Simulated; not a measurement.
# NaPN2 (database structure): how the settings move a single-point run

Question: which choices in the input matter for NaPN2 (database structure)?

Method: reference: DFT PBE, plane waves, PAW, scalar-relativistic, no spin polarisation.

1 further run of the same task is left out (set aside as unsound or not needed).

## Step 1: The structure to begin with

The structure is tetragonal, space group I-42d (No. 122). The conventional cell has a = 4.943 Å, b = 4.943 Å, c = 6.936 Å, α = 90.00°, β = 90.00°, γ = 90.00°. Na (site symmetry -4) has 4 N at 2.39 Å as nearest neighbours. N (site symmetry 2) has 2 P at 1.63 Å as nearest neighbours. Around P (site symmetry -4) lie 4 N at 1.63 Å.

Structure file:

```cif
data_structure
_symmetry_space_group_name_H-M 'I-42d'
_symmetry_Int_Tables_number 122
_cell_length_a 4.9433
_cell_length_b 4.9433
_cell_length_c 6.9356
_cell_angle_alpha 90.000
_cell_angle_beta 90.000
_cell_angle_gamma 90.000
_cell_volume 169.48
loop_
_atom_site_label
_atom_site_type_symbol
_atom_site_symmetry_multiplicity
_atom_site_Wyckoff_symbol
_atom_site_fract_x
_atom_site_fract_y
_atom_site_fract_z
_atom_site_occupancy
Na1 Na 4 b 0.00000 0.00000 0.50000 1
N1 N 8 d 0.12390 0.25000 0.12500 1
P1 P 4 a 0.00000 0.00000 0.00000 1
```

## Step 2: Reference

Contents of input.yaml:

```yaml
crystal:
  lattice:
    - [-2.471645, 2.471645, 3.467789]
    - [2.471645, -2.471645, 3.467789]
    - [2.471645, 2.471645, -3.467789]
  atoms:
    - { symbol: Na, position: [0.5, 0.5, 0.0] }
    - { symbol: Na, position: [0.25, 0.75, 0.5] }
    - { symbol: "N", position: [0.375, 0.2489, 0.3739] }
    - { symbol: "N", position: [0.7511, 0.125, 0.1261] }
    - { symbol: "N", position: [0.875, 0.0011, 0.6261] }
    - { symbol: "N", position: [0.9989, 0.625, 0.8739] }
    - { symbol: P, position: [0.0, 0.0, 0.0] }
    - { symbol: P, position: [0.75, 0.25, 0.5] }
  symmetry: { tolerance: 0.0003 }
kpoints:
  mp_grid: { grid: [5, 5, 5], shift: [0, 0, 0] }
magnetization:
  spin_polarized: false
scf:
  occupations: { method: fermi_dirac }
hamiltonian:
  pseudopotentials: { kind: paw }
  xc: pbe
basis:
  ecutwfc: 420
output:
  forces: true
  stress: true
  eigenvalues: true
```

On the command line:

```bash
dft run input.yaml --threads 1 --pin off --max-ram 2560MiB --backend cpu --events-out ev --progress --plain --runs-dir out
```

The log of the run, cut to the lines that bear on the results:

```text
Warning: RAYON_NUM_THREADS=1 ignored (pool sized by the plan → 1); use --threads N
[...]
Pseudopotentials: kind: paw
Pseudopotential: Na, paw, valence charge 9, recommended cutoff 420 eV (normal), Na.paw
Pseudopotential: N, paw, valence charge 5, recommended cutoff 420 eV (normal), N.paw
Pseudopotential: P, paw, valence charge 5, recommended cutoff 420 eV (normal), P.paw
Functional definition: PBE
[...]
Crystal: 8 atoms, lattice volume = 84.739 Å³
Basis set: ecut = 420 eV, 1647 PW (Γ), exchange–correlation on 72×72×72 points (8 copies of the dense FFT grid, shifted against one another)
Bands: 32, of which v1, the nominal top of the filled ones, is band 24 counted from 1 (23 counted from 0)
Symmetry: 8 space group operations
Space group: I-42d (ITA 122), of the structure as read, at distance tolerance 1.3e-3 Å
k-points: 18 of 125 (time reversal used)
[...]
SCF iter   1: F=—  HF=-6025.000370 eV  |F-HF|=—  |Δ(HF+E_count)|=         —  Δρ=1.53e-3  dr2=6.54e-4  ethr=1.77e-3  ⟨swp⟩=6.8  Hψ=3079  notcnv=0
[...]
SCF iter   6: F=-6025.001129 eV  HF=-6025.001129 eV  |F-HF|=9.06e-9  |Δ(HF+E_count)|=   3.90e-8  Δρ=4.99e-6  dr2=1.35e-8  ethr=2.08e-10  ⟨swp⟩=8.9  Hψ=2249  notcnv=0
[...]
SCF converged after 6 iterations
Free energy (F): -6025.001129 eV
[...]
E sigma→0 (E₀):  -6025.001129 eV
Fermi energy:    9.882510 eV
[...]
--- Forces (eV/Å), atoms counted from 1 ---
  atom   1  Na    -0.00000000    -0.00000000    -0.00000000
  atom   2  Na    -0.00000000     0.00000000    -0.00000000
  atom   3  N      0.46624639    -0.00000000     0.00000000
  atom   4  N     -0.00000000    -0.46624639     0.00000000
  atom   5  N     -0.46624639    -0.00000000     0.00000000
  atom   6  N     -0.00000000     0.46624639     0.00000000
  atom   7  P     -0.00000000    -0.00000000     0.00000000
  atom   8  P     -0.00000000     0.00000000     0.00000000
[...]
--- Stress (GPa, compression-positive) ---
        8.671960       0.000000       0.000000
       -0.000000       8.671960      -0.000000
        0.000000       0.000000       8.249304
  P = ⅓ Tr σ = 8.5311 GPa (85.311 kbar)
--- Band table (eV; the first three rows and the last of 18) ---
[...]
```

Run time: 5.2 s. Hardware: 1 thread of Arm Neoverse V1, shared host; peak memory 0.31 GiB.

## Step 3: Variant: xc r2scan, dispersion d4, ecutwfc 700 eV

input.yaml: that of step 2 with these lines changed.

```diff
@@ -23,5 +23,6 @@
   pseudopotentials: { kind: paw }
-  xc: pbe
+  xc: r2scan
+  dispersion: d4
 basis:
-  ecutwfc: 420
+  ecutwfc: "700 eV"
 output:
@@ -30 +31,5 @@
   eigenvalues: true
+  write_density: true
+  write_potential: true
+  elf: true
+  volumetric_format: npy
```

On the command line:

```bash
dft run input.yaml --threads 1 --pin off --max-ram 2560MiB --backend cpu --events-out ev --progress --plain --runs-dir out
```

The log of the run, cut to the lines that bear on the results:

```text
Warning: RAYON_NUM_THREADS=1 ignored (pool sized by the plan → 1); use --threads N
[...]
[... 1 set-up line as earlier in the session ...]
Pseudopotential: Na, paw, valence charge 9, recommended cutoff 500 eV (meta_gga), Na.paw
Pseudopotential: N, paw, valence charge 5, recommended cutoff 500 eV (meta_gga), N.paw
Pseudopotential: P, paw, valence charge 5, recommended cutoff 500 eV (meta_gga), P.paw
Functional definition: r2SCAN
[...]
Crystal: 8 atoms, lattice volume = 84.739 Å³
Basis set: ecut = 700 eV, 3575 PW (Γ), exchange–correlation on 180×180×180 points (64 copies of the dense FFT grid, shifted against one another)
Bands: 32, of which v1, the nominal top of the filled ones, is band 24 counted from 1 (23 counted from 0)
[... 2 set-up lines as earlier in the session ...]
k-points: 18 of 125 (time reversal used)
[...]
SCF converged after 6 iterations
Free energy (F): -6041.924263 eV
[...]
E sigma→0 (E₀):  -6041.924263 eV
Fermi energy:    9.858967 eV
[...]
--- Forces (eV/Å), atoms counted from 1 ---
  atom   1  Na    -0.00000000    -0.00000000     0.00000000
  atom   2  Na    -0.00000000     0.00000000     0.00000000
  atom   3  N      0.24995937     0.00000000    -0.00000000
  atom   4  N     -0.00000000    -0.24995937    -0.00000000
  atom   5  N     -0.24995937    -0.00000000     0.00000000
  atom   6  N      0.00000000     0.24995937     0.00000000
  atom   7  P      0.00000000    -0.00000000    -0.00000000
  atom   8  P     -0.00000000     0.00000000    -0.00000000
[...]
--- Stress (GPa, compression-positive) ---
        1.914373       0.000000      -0.000000
        0.000000       1.914373       0.000000
        0.000000      -0.000000       1.896972
  P = ⅓ Tr σ = 1.9086 GPa (19.086 kbar)
--- Band table (eV; the first three rows and the last of 18) ---
[...]
```

It took 24 s on 1 thread of Arm Neoverse V1, shared host; peak memory 0.7 GiB.

After a change of functional the difference of the totals has no physical meaning; the pressure goes from 8.5 to 1.9 GPa, the gap on the mesh goes from 4.80 to 5.34 eV and the largest force goes from 0.47 to 0.25 eV/Å. The dispersion term and cutoff changed too.

## Step 4: Variant: mp_grid.grid [8, 8, 8], scf.algorithm density_mixing, xc lda

input.yaml: that of step 2 with these lines changed.

```diff
@@ -16,3 +16,3 @@
 kpoints:
-  mp_grid: { grid: [5, 5, 5], shift: [0, 0, 0] }
+  mp_grid: { grid: [8, 8, 8], shift: [0, 0, 0] }
 magnetization:
@@ -21,5 +21,6 @@
   occupations: { method: fermi_dirac }
+  algorithm: density_mixing
 hamiltonian:
   pseudopotentials: { kind: paw }
-  xc: pbe
+  xc: lda
 basis:
```

On the command line:

```bash
dft run input.yaml --threads 1 --pin off --max-ram 2560MiB --backend cpu --events-out ev --progress --plain --runs-dir out
```

The log of the run, cut to the lines that bear on the results:

```text
Warning: RAYON_NUM_THREADS=1 ignored (pool sized by the plan → 1); use --threads N
[...]
[... 4 set-up lines as earlier in the session ...]
Functional definition: SPW92
[...]
Crystal: 8 atoms, lattice volume = 84.739 Å³
Basis set: ecut = 420 eV, 1647 PW (Γ)
Bands: 32, of which v1, the nominal top of the filled ones, is band 24 counted from 1 (23 counted from 0)
[... 2 set-up lines as earlier in the session ...]
k-points: 59 of 512 (time reversal used)
[...]
SCF iter   1: F=—  HF=-5887.070014 eV  |F-HF|=—  |Δ(HF+E_count)|=         —  Δρ=1.14e-2  dr2=9.36e-2  ethr=1.77e-3  ⟨swp⟩=6.8  Hψ=10119  notcnv=0
[...]
SCF iter   6: F=-5887.035032 eV  HF=-5887.035032 eV  |F-HF|=2.93e-9  |Δ(HF+E_count)|=   5.80e-8  Δρ=4.97e-6  dr2=8.35e-9  ethr=2.08e-10  ⟨swp⟩=11.5  Hψ=8572  notcnv=0
[...]
SCF converged after 6 iterations
Free energy (F): -5887.035032 eV
[...]
E sigma→0 (E₀):  -5887.035032 eV
Fermi energy:    9.497558 eV
[...]
--- Forces (eV/Å), atoms counted from 1 ---
  atom   1  Na    -0.00000000    -0.00000000     0.00000000
  atom   2  Na     0.00000000     0.00000000     0.00000000
  atom   3  N      0.22651259     0.00000000     0.00000000
  atom   4  N     -0.00000000    -0.22651259     0.00000000
  atom   5  N     -0.22651259    -0.00000000     0.00000000
  atom   6  N     -0.00000000     0.22651259    -0.00000000
  atom   7  P     -0.00000000    -0.00000000     0.00000000
  atom   8  P     -0.00000000     0.00000000     0.00000000
[...]
--- Stress (GPa, compression-positive) ---
       -0.527999      -0.000000       0.000000
       -0.000000      -0.527999      -0.000000
        0.000000       0.000000       0.409899
  P = ⅓ Tr σ = -0.2154 GPa (-2.154 kbar)
--- Band table (eV; the first three rows and the last of 59) ---
[...]
```

It took 16 s on 1 thread of Arm Neoverse V1, shared host; peak memory 0.37 GiB.

Total energies don't compare across a change of functional; the pressure goes from 8.5 to -0.2 GPa, the gap on the mesh goes from 4.80 to 4.65 eV and the largest force goes from 0.47 to 0.23 eV/Å. The k-point mesh changed too. Cost: 16 s against 5.2 s.

## Step 5: A run with other settings

input.yaml: that of step 2 with these lines changed.

```diff
@@ -16,3 +16,3 @@
 kpoints:
-  mp_grid: { grid: [5, 5, 5], shift: [0, 0, 0] }
+  mp_grid: { grid: [5, 5, 5], shift: [0, 0, 0], kspacing: 0.3 }
 magnetization:
@@ -21,2 +21,3 @@
   occupations: { method: fermi_dirac }
+  max_iter: 60
 hamiltonian:
```

On the command line:

```bash
dft run input.yaml --threads 1 --pin off --max-ram 2560MiB --backend cpu --events-out ev --progress --plain --runs-dir out
```

The log of the run:

```text
Error: invalid value for `kpoints.mp_grid.kspacing`: mutually exclusive with `grid` — set one or the other
```

Wall time 0.05 s (1 thread of Arm Neoverse V1, shared host); peak memory 0.1 GiB.

## Step 6: Reading the log

The run ended at the input check. The line that matters: «invalid value for `kpoints.mp_grid.kspacing`: mutually exclusive with `grid` — set one or the other»

The suspect setting: kpoints.mp_grid.kspacing is 0.3. The mesh can't be built from what was typed.

The cure: delete kpoints.mp_grid.kspacing.

## Step 7: Side by side

| run | ending | energy change | pressure (GPa) | gap (eV) | force (eV/Å) | cycles | time |
| --- | --- | --- | --- | --- | --- | --- | --- |
| reference | converged | - | 8.5 | 4.80 | 0.47 | 6 | 5.2 s |
| 1: xc r2scan, dispersion d4, ecutwfc 700 eV | converged | not comparable | 1.9 | 5.34 | 0.25 | 6 | 24 s |
| 2: mp_grid.grid [8, 8, 8], scf.algorithm density_mixing, xc lda | converged | not comparable | -0.2 | 4.65 | 0.23 | 6 | 16 s |
| 3: kspacing 0.3 | refused | - | - | - | - | - | 0.05 s |

Times don't compare one to one where runs were asked for different outputs or read a saved state (see the inputs); cycles may leave out searches for a lower state.

Residual by cycle in the longest SCF loop of each run; runs are numbered as in the table. The quantity is the density residual dr2, in eV.

| cycle | reference | run 1 | run 2 |
| --- | --- | --- | --- |
| 1 | 6.5e-4 | 0.0463 | 0.0936 |
| 2 | 1.8e-4 | 0.00724 | 0.00509 |
| 3 | 2.2e-5 | 3.4e-4 | 4.9e-4 |
| 4 | 2.3e-6 | 2.2e-5 | 8.1e-6 |
| 5 | 2.0e-7 | 2.2e-6 | 3.2e-7 |
| 6 | 1.4e-8 | 9.4e-8 | 8.4e-9 |

What this shows: The pressure spans -0.2 to 8.5 GPa over the reference and the converged variants. The gap spans 4.65 to 5.34 eV over the reference and the converged variants (gaps read on unlike meshes, which can miss the band edges). 1 of the 3 altered inputs did not end normally.

The gaps are Kohn-Sham values of a semilocal functional, not quasiparticle or optical gaps. Such gaps usually fall short of the measured ones.
